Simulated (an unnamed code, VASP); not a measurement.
**One calculation of Cr, two programs**

The input INCAR:

```
PREC     = Accurate       # precision mode
ENCUT    = 520            # plane-wave cutoff, eV
EDIFF    = 1E-7           # SCF threshold, eV
ISMEAR   = 0              # smearing method
SIGMA    = 0.15           # smearing width, eV
LREAL    = False          # projectors in reciprocal space
LASPH    = True           # aspherical terms in the spheres
NELM     = 60             # most SCF steps
ALGO     = Normal         # electronic algorithm
ISIF     = 2              # what is computed and relaxed
LWAVE    = False          # write WAVECAR
LCHARG   = False          # write CHGCAR
GGA      = PE             # functional
NBANDS   = 12             # bands
```

The input KPOINTS:

```
regular mesh
0
Gamma
  24 24 24
```

Contents of POSCAR:

```
Cr
1.0
   -1.3842720000      1.3842720000      1.3265940000
    1.3842720000     -1.3842720000      1.3265940000
    1.3842720000      1.3842720000     -1.3265940000
Cr
1
Direct
    0.0000000000      0.0000000000      0.0000000000
```

Input for the unnamed code:

```yaml
crystal:
  lattice:
    - [-1.384272, 1.384272, 1.326594]
    - [1.384272, -1.384272, 1.326594]
    - [1.384272, 1.384272, -1.326594]
  atoms:
    - { symbol: Cr, position: [0.0, 0.0, 0.0] }
basis:
  ecutwfc: 420
kpoints:
  mp_grid: { grid: [24, 24, 24] }
hamiltonian:
  xc: pbe
scf:
  occupations: { method: gaussian, width: 0.15 }
output:
  forces: true
  stress: true
  eigenvalues: true
```

Change from the starting cell: strain -0.040 along x and y, -0.080 along z, atoms carried along.

Alike in both runs: task single point; functional PBE; k mesh 24 × 24 × 24; occupations gaussian, width 0.15 eV; no spin polarisation.

|  | VASP | unnamed code |
| --- | --- | --- |
| version | VASP 6.6.1 | unnamed code |
| potentials or method | VASP PAW PBE potentials, release 64 (Cr_pv) | scalar-relativistic, plane waves, PAW |
| plane-wave cutoff (eV) | 520 | 420 |
| valence electrons in the cell | 12 | 14 |

```tsv
	VASP	unnamed code	unnamed code less VASP
gap on the k mesh at the Fermi level (eV)	none	none	-
pressure (GPa)	42.8	43.3	+0.55
largest component of the traceless stress (GPa)	13.61	13.73	+0.122
```

A gap of «none» marks a metal or a gap that the smearing closes. The two sets of potentials don't hold the same shells in valence.

Caveats: so large a pressure means that the cell lies far from this level's equilibrium, or that cutoff or potentials fall short (VASP); the run has no spin polarisation. Spin polarisation is off, so any magnetic state and its effect on volume and gap are missing.

Time and hardware:

|  | unnamed code | VASP |
| --- | --- | --- |
| wall time | 5.8 s | not given |
| run on | 1 thread | 1 core |
| processor | Arm Neoverse V2 | Intel Xeon 6975P-C (Granite Rapids) |
| launch command | `dft run input.yaml --threads 1 --pin off --max-ram 2560MiB --backend cpu --events-out ev --progress --plain --runs-dir out` | `mpirun -np 1 vasp_std > vasp.out` |

Each time is that of a single run on a shared host, so it is rough. A time includes anything else that the run computed. The unnamed code was a development build. These times show the scale of the cost.
